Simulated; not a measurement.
# Bi: relaxation of the atoms with PBE

Aim: the relaxation of the atoms of Bi with PBE.

Program: an electronic-structure code. These are calculated values, not measurements. Logs are shortened: lines on timing, memory, paths and dates and some standing lists are left out, and cuts for length are marked.

## 1. The cell of the first run

The cell holds a slab with vacuum, 3 atoms: a = 4.539 Å, b = 4.539 Å, c = 26.829 Å, α = 90.00°, β = 90.00°, γ = 120.00°.

The slab is cut from a database's or a generator's crystal, which needn't be the stable form of the element.

## 2. Relaxation of the atoms, PBE (the (0 0 1) slab of Bi, cut from the database cell, not relaxed)

Input file input.yaml:

```yaml
crystal:
  lattice:
    - [4.5390002997, 0.0, 0.0]
    - [-2.2695001498, 3.9308895674, 0.0]
    - [0.0, 0.0, 26.829]
  atoms:
    - { symbol: Bi, position: [0.3333333333, 0.6666666666, 0.27954825] }
    - { symbol: Bi, position: [0.6666666667, 0.3333333334, 0.5] }
    - { symbol: Bi, position: [0.3333333333, 0.6666666666, 0.72045175] }
kpoints:
  mp_grid: { grid: [7, 7, 1] }
scf:
  occupations: { method: fermi_dirac, width: 0.05 }
hamiltonian:
  xc: pbe
  pseudopotentials: { kind: all_electron, lapw: { basis_error: 0.002 } }
output:
  forces: true
  stress: true
relax:
  f_tol: 0.005
  max_steps: 60
```

Potentials or basis: all-electron LAPW, scalar-relativistic.

The run is started by

```bash
$ dft run input.yaml --threads 4 --pin off --max-ram 14336MiB --backend cpu --events-out ev --progress --plain --runs-dir out
```

What it wrote:

```text
Warning: RAYON_NUM_THREADS=4 ignored (pool sized by the plan → 4); use --threads N
The last accepted step is kept in <dir> (removed where the run ends without a failure and the disk answers)
LAPW: plane waves up to 4.278 Å⁻¹, error target 2.0e-3 eV per atom; small_component_spin mean_spin; Bi in spheres of 2.201 Å, 21 of its electrons in bands, Dirac shells [] (how accurate: hamiltonian.pseudopotentials.lapw.basis_error, Limitations)
Engine: dft, x86_64-unknown-linux-gnu
Pseudopotentials: kind: all_electron
Pseudopotential: Bi, LAPW, valence charge 21, lapw/all_electron/scalar/gaussian/Bi, Koelling and Harmon's equation, gaussian nucleus
Functional definition: PBE
  parameter kappa = 0.804
  parameter beta = 0.06672455060314922
  exchange = pbe_x(kappa = kappa, mu = beta*pi^2/3)
  correlation = pbe_c(beta = beta)
Crystal: 3 atoms, lattice volume = 478.691 Å³
Basis set: ecut = 69.72472441066787 eV, 607 PW (Γ), exchange–correlation at level 2
Bands: 38, of which v1, the nominal top of the filled ones, is band 32 counted from 1 (31 counted from 0)
Symmetry: 12 space group operations
Space group: P-6m2 (ITA 187), of the structure as read, at distance tolerance 7.8e-5 Å
k-points: 8 of 49 (time reversal used)
Non-local potential: Bi, projectors of the file, none
Initial density: superposition of atomic densities (neutral atoms: chi_scale 0, normalization atom)
Initial wavefunctions: plane waves of lowest kinetic energy (no species holds an atomic orbital)
Functional: x = pbe(κ = 0.804, μ = 0.2195149727645171), c = pbe(β = 0.06672455060314922)
iter 1 solved again at ethr=6.93e-5 eV; its pass at ethr=1.00e-1 eV (dr2=4.37e-2 eV) is discarded
SCF iter   1: F=—  HF=-1757111.174149 eV  |F-HF|=—  |Δ(HF+E_count)|=         —  Δρ=2.07e-3  dr2=4.49e-2  ethr=6.93e-5  ⟨swp⟩=3.8  Hψ=1985  notcnv=0
preconditioner: auto → LDOS  [metal: Δε(μ)=0.071 eV  Ē_g=2.402 eV  σ=0.050 eV  W_gap=0.32  n_scr=70 (ndim 8)  ℏωp=5.1 eV  f_vac=0.559  D(μ)=8.93/eV (n_scr^D=56)  β→1.0]
SCF iter   2: F=—  HF=-1757111.150320 eV  |F-HF|=—  |Δ(HF+E_count)|=   2.38e-2  Δρ=9.46e-4  dr2=1.02e-2  ethr=6.93e-5  ⟨swp⟩=3.0  Hψ=1002  notcnv=0
SCF iter   3: F=—  HF=-1757111.172701 eV  |F-HF|=—  |Δ(HF+E_count)|=   2.24e-2  Δρ=4.07e-4  dr2=2.56e-3  ethr=1.63e-5  ⟨swp⟩=3.0  Hψ=994  notcnv=0
SCF iter   4: F=—  HF=-1757111.166006 eV  |F-HF|=—  |Δ(HF+E_count)|=   6.69e-3  Δρ=2.17e-4  dr2=8.60e-4  ethr=4.07e-6  ⟨swp⟩=2.2  Hψ=925  notcnv=0
iter 5 solved again at ethr=1.32e-7 eV; its pass at ethr=1.36e-6 eV (dr2=8.32e-5 eV) is discarded
SCF iter   5: F=—  HF=-1757111.166288 eV  |F-HF|=—  |Δ(HF+E_count)|=   2.82e-4  Δρ=5.87e-5  dr2=8.32e-5  ethr=1.32e-7  ⟨swp⟩=2.0  Hψ=1613  notcnv=0
SCF iter   6: F=—  HF=-1757111.166316 eV  |F-HF|=—  |Δ(HF+E_count)|=   2.83e-5  Δρ=2.58e-5  dr2=1.71e-5  ethr=1.32e-7  ⟨swp⟩=3.0  Hψ=974  notcnv=0
SCF iter   7: F=—  HF=-1757111.166339 eV  |F-HF|=—  |Δ(HF+E_count)|=   2.28e-5  Δρ=7.31e-6  dr2=1.08e-6  ethr=2.72e-8  ⟨swp⟩=3.0  Hψ=966  notcnv=0
SCF iter   8: F=-1757111.166342 eV  HF=-1757111.166342 eV  |F-HF|=6.68e-8  |Δ(HF+E_count)|=   2.82e-6  Δρ=1.43e-6  dr2=3.68e-8  ethr=1.72e-9  ⟨swp⟩=3.0  Hψ=974  notcnv=0
SCF 1 converged in 8 iterations: F = -1757111.166342 eV  dr2 = 3.68e-8
relax step   1: F+E_penalty+E_count = -1757111.16634168 eV  Δ(F+E_penalty+E_count) = +0.000e0 eV  max|allowed force component| = 3.211e-2 eV/Å  Δτ_max = 0.0000 Å  (8 SCF iters, dr2 threshold 6.25e-7 eV, accepted)
Initial density: handed on by an earlier stage of this run
[... 454 lines left out ...]
SCF iter   4: F=—  HF=-1757116.288735 eV  |F-HF|=—  |Δ(HF+E_count)|=   8.00e-6  Δρ=1.45e-5  dr2=7.64e-6  ethr=3.38e-8  ⟨swp⟩=3.0  Hψ=1550  notcnv=0
iter 5 solved again at ethr=6.57e-10 eV; its pass at ethr=6.88e-9 eV (dr2=7.29e-7 eV) is discarded
SCF iter   5: F=—  HF=-1757116.288734 eV  |F-HF|=—  |Δ(HF+E_count)|=   7.77e-7  Δρ=4.27e-6  dr2=7.30e-7  ethr=6.57e-10  ⟨swp⟩=2.0  Hψ=2656  notcnv=0
SCF iter   6: F=-1757116.288734 eV  HF=-1757116.288734 eV  |F-HF|=5.29e-8  |Δ(HF+E_count)|=   4.26e-8  Δρ=1.09e-6  dr2=3.11e-8  ethr=6.57e-10  ⟨swp⟩=3.0  Hψ=1573  notcnv=0
SCF 40 converged in 6 iterations: F = -1757116.288734 eV  dr2 = 3.11e-8
relax step  30: F+E_penalty+E_count = -1757116.28873388 eV  Δ(F+E_penalty+E_count) = -1.497e-4 eV  max|allowed force component| = 5.956e-4 eV/Å  Δτ_max = 0.0086 Å  (6 SCF iters, dr2 threshold 7.11e-8 eV, accepted)
iter 1 solved again at ethr=2.80e-11 eV; its pass at ethr=1.00e-1 eV (dr2=3.11e-8 eV) is discarded
SCF iter   1: F=—  HF=-1757116.288734 eV  |F-HF|=—  |Δ(HF+E_count)|=         —  Δρ=1.07e-6  dr2=3.11e-8  ethr=2.80e-11  ⟨swp⟩=2.0  Hψ=2166  notcnv=0
preconditioner: auto → LDOS  [metal: Δε(μ)=0.114 eV  Ē_g=9.620 eV  σ=0.050 eV  W_gap=0.44  n_scr=96 (ndim 8)  ℏωp=6.6 eV  f_vac=0.755  D(μ)=4.44/eV (n_scr^D=10)  β→1.0]
SCF iter   2: F=—  HF=-1757116.288734 eV  |F-HF|=—  |Δ(HF+E_count)|=   9.36e-8  Δρ=8.27e-7  dr2=9.45e-9  ethr=2.80e-11  ⟨swp⟩=3.0  Hψ=1576  notcnv=0
SCF iter   3: F=-1757116.288734 eV  HF=-1757116.288734 eV  |F-HF|=1.63e-9  |Δ(HF+E_count)|=   2.77e-8  Δρ=3.16e-7  dr2=4.15e-9  ethr=8.51e-12  ⟨swp⟩=3.0  Hψ=1536  notcnv=0
SCF 41 converged in 3 iterations: F = -1757116.288734 eV  dr2 = 4.15e-9
relax step  31: F+E_penalty+E_count = -1757116.28873392 eV  Δ(F+E_penalty+E_count) = -4.028e-8 eV  max|allowed force component| = 6.901e-4 eV/Å  Δτ_max = 0.0000 Å  (3 SCF iters, accepted)
NSCF: frozen V_eff on 8 k-points
the band table was solved once a step of the walk had ended and its energy, with any forces and stress, was formed, with the checks that follow a solve (3865 applications of the Hamiltonian). They found nothing against the state; the energy, forces and stress were not computed again (output.eigenvalues in the input reference)
SCF converged after 3 iterations
Free energy (F): -1757116.288734 eV
Harris-Foulkes:  -1757116.288734 eV  (|F-HF|=1.63e-9)
Internal energy: -1757116.254814 eV  (E = F + TS)
E sigma→0 (E₀):  -1757116.271774 eV
Entropy (-TS):   -0.033920 eV (-11.307 meV/atom)
Fermi energy:    0.208241 eV
--- Per-component energies (eV) ---
  E_band       = -9553.560937
  E_kinetic    = 2034110.382561
  E_xc         = -32416.480810
  E_electrostatic = -3758810.156566  (all electrons and nuclei)
  E_smearing   = -0.033920  (= −TS)
  E_closure    = 0.000000  (closes the sum)
  E_atoms      = -1757106.320707  (free atoms, spherical and without spin; not in F)
  Σ components = -1757116.288734   (vs F -1757116.288734, Δ=0.00e0)
  Basis errors (estimates in eV, not in F): energy 9.0e-4 per atom: plane waves 8.4e-4 (5.0e-4 summed), levels above the bands 2.4e-51, relativity 1.1e-7, radial functions 5.7e-5, core shells 7.3e-8; eigenvalues (radial functions only) 1.7e-7; not estimated: angular momenta, meshes, grids; target (lapw.basis_error) 2.0e-3; muffin-tin radii Bi 1.500 Å
--- Forces (eV/Å), atoms counted from 1 ---
  atom   1  Bi     0.00000000    -0.00000000     0.00069015
  atom   2  Bi    -0.00000000     0.00000000     0.00000000
  atom   3  Bi     0.00000000    -0.00000000    -0.00069015
  max |Σ_I F_I| component: 9.25e-18 eV/Å
--- Stress (GPa, compression-positive) ---
        1.406740      -0.000000       0.000000
       -0.000000       1.406740       0.000000
        0.000000       0.000000       0.000277
  P = ⅓ Tr σ = 0.9379 GPa (9.379 kbar)
--- Band table (eV; the first three rows and the last of 8) ---
  k-point 0: bands = ["-153.1136", "-153.1136", "-153.1081", "-148.2538", "-148.2538", "-148.2505", "-148.2505", "-148.2505", "-148.2505", "-148.2406", "-148.2406", "-148.2406", "-148.2406", "-148.2248", "-148.2248", "-148.2237", "-148.2237", "-148.2237", "-148.2237", "-148.2148", "-148.2148", "-148.2095", "-148.2095", "-148.2078", "-91.4045", "-91.4036", "-91.3809", "-91.3809", "-91.3494", "-91.3471", "-91.3471", "-91.3470", "-91.3470", "-22.9615", "-22.9615", "-22.9461", "-22.9461", "-22.8884", "-22.7169", "-22.7169", "-22.7098", "-22.7029", "-22.7029", "-22.6890", "-22.6232", "-22.6232", "-22.5427", "-22.5427", "-13.1880", "-10.5496", "-8.1098", "-1.5697", "-1.5232", "-1.5232", "-0.6400", "0.9656", "0.9656", "1.4903", "1.8093", "1.8093", "3.2816", "3.7325", "3.9464", "4.6810", "4.6957", "5.1134", "6.1993"]
  k-point 1: bands = ["-153.1136", "-153.1136", "-153.1081", "-148.2538", "-148.2538", "-148.2505", "-148.2505", "-148.2505", "-148.2505", "-148.2406", "-148.2406", "-148.2406", "-148.2406", "-148.2248", "-148.2248", "-148.2237", "-148.2237", "-148.2237", "-148.2237", "-148.2148", "-148.2148", "-148.2095", "-148.2095", "-148.2078", "-91.4045", "-91.4035", "-91.3809", "-91.3809", "-91.3497", "-91.3471", "-91.3470", "-91.3470", "-91.3467", "-22.9558", "-22.9503", "-22.9427", "-22.9317", "-22.8820", "-22.7180", "-22.7157", "-22.7148", "-22.7081", "-22.7057", "-22.6878", "-22.6310", "-22.6226", "-22.5601", "-22.5472", "-13.0177", "-10.4544", "-8.3906", "-2.6471", "-1.8616", "-1.1565", "-0.4853", "0.2587", "0.8107", "1.5400", "2.3365", "2.6449", "3.4966", "3.9167", "4.1510", "4.8543", "5.1451", "5.7375", "6.0001"]
  k-point 2: bands = ["-153.1136", "-153.1136", "-153.1081", "-148.2538", "-148.2538", "-148.2505", "-148.2505", "-148.2505", "-148.2505", "-148.2406", "-148.2406", "-148.2406", "-148.2406", "-148.2248", "-148.2248", "-148.2237", "-148.2237", "-148.2237", "-148.2237", "-148.2148", "-148.2148", "-148.2095", "-148.2095", "-148.2078", "-91.4046", "-91.4035", "-91.3810", "-91.3807", "-91.3503", "-91.3471", "-91.3471", "-91.3470", "-91.3462", "-22.9419", "-22.9352", "-22.9202", "-22.8932", "-22.8647", "-22.7446", "-22.7209", "-22.7141", "-22.7089", "-22.7040", "-22.6971", "-22.6439", "-22.6203", "-22.6051", "-22.5584", "-12.5340", "-10.2207", "-9.1595", "-3.2101", "-2.4176", "-2.3807", "-0.6064", "0.5052", "0.5093", "1.9929", "2.9419", "3.2662", "3.9771", "4.3705", "4.7003", "5.2596", "5.3204", "5.9120", "6.4494"]
  k-point 7: bands = ["-153.1136", "-153.1136", "-153.1081", "-148.2538", "-148.2538", "-148.2505", "-148.2505", "-148.2505", "-148.2505", "-148.2406", "-148.2406", "-148.2406", "-148.2406", "-148.2248", "-148.2248", "-148.2237", "-148.2237", "-148.2237", "-148.2237", "-148.2148", "-148.2148", "-148.2095", "-148.2095", "-148.2078", "-91.4047", "-91.4035", "-91.3810", "-91.3806", "-91.3508", "-91.3471", "-91.3471", "-91.3469", "-91.3457", "-22.9295", "-22.9275", "-22.8609", "-22.8335", "-22.8236", "-22.7787", "-22.7444", "-22.7372", "-22.7254", "-22.6985", "-22.6952", "-22.6697", "-22.6674", "-22.6001", "-22.5800", "-11.4502", "-10.5226", "-9.9214", "-4.0548", "-3.1528", "-2.8975", "-1.0036", "0.2459", "1.2743", "2.5402", "2.9283", "3.9717", "5.0499", "5.5988", "5.7031", "6.2935", "6.3237", "6.5202", "6.5319"]
--- Relaxed structure (31 steps of the walk, 29 accepted, 0 SCFs on fresh bases) ---
  F+E_penalty+E_count = -1757116.28873392 eV   max|allowed force component| = 6.901e-4 eV/Å
  atoms:
    - { symbol: Bi, position: [0.3333333333333333, 0.6666666666666665, 0.4377183678288578] }
    - { symbol: Bi, position: [0.6666666666666666, 0.33333333333333326, 0.49999999999999994] }
    - { symbol: Bi, position: [0.3333333333333333, 0.6666666666666665, 0.562281632171142] }
```

It took 12 min on 4 threads of AMD EPYC (Zen 3), shared host; peak memory 1.2 GiB.

What came out:

```
Free energy               : -1757116.2887 eV
Energy gained by relaxing : 1707.5 meV/atom
Ionic steps               : 29
Band gap on the k mesh    : none (metal or under the smearing width)
```

Stress tensor (GPa, compression positive):
```
1.41 0.00 0.00
0.00 1.41 0.00
0.00 0.00 0.00
```

Step by step:
```tsv
step	energy change (eV)	largest force (eV/Å)
1	0.0000	0.0321
2	-0.0152	0.0469
3	-0.0375	0.0691
4	-0.0704	0.1011
5	-0.1180	0.1450
6	-0.1848	0.1999
7	-0.2745	0.2668
8	-0.3943	0.3525
9	-0.5501	0.4502
10	-0.7453	0.5548
11	-0.9847	0.6788
12	-1.2772	0.8257
13	-1.6266	0.9598
14	-2.0219	1.0642
15	-2.4621	1.2077
16	-2.9553	1.2931
17	-3.4609	1.2944
18	-3.9513	1.1811
19	-4.3733	1.0110
20	-4.7402	0.8469
21	-4.9979	0.4275
22	-5.0461	0.2527
23	-5.0961	0.2211
24	-5.1203	0.0851
25	-5.1214	0.0292
26	-5.1222	0.0157
27	-5.1222	0.0157
28	-5.1224	0.0006
29	-5.1224	0.0007
```

Final structure:
```
Bi
1.0
     4.53900    0.00000    0.00000
    -2.26950    3.93089    0.00000
     0.00000    0.00000   26.82900
Bi
3
Direct
  0.33333 0.66667 0.43772
  0.66667 0.33333 0.50000
  0.33333 0.66667 0.56228
```

Caveat: spin-orbit coupling is left out, which moves the levels of the heavy elements.
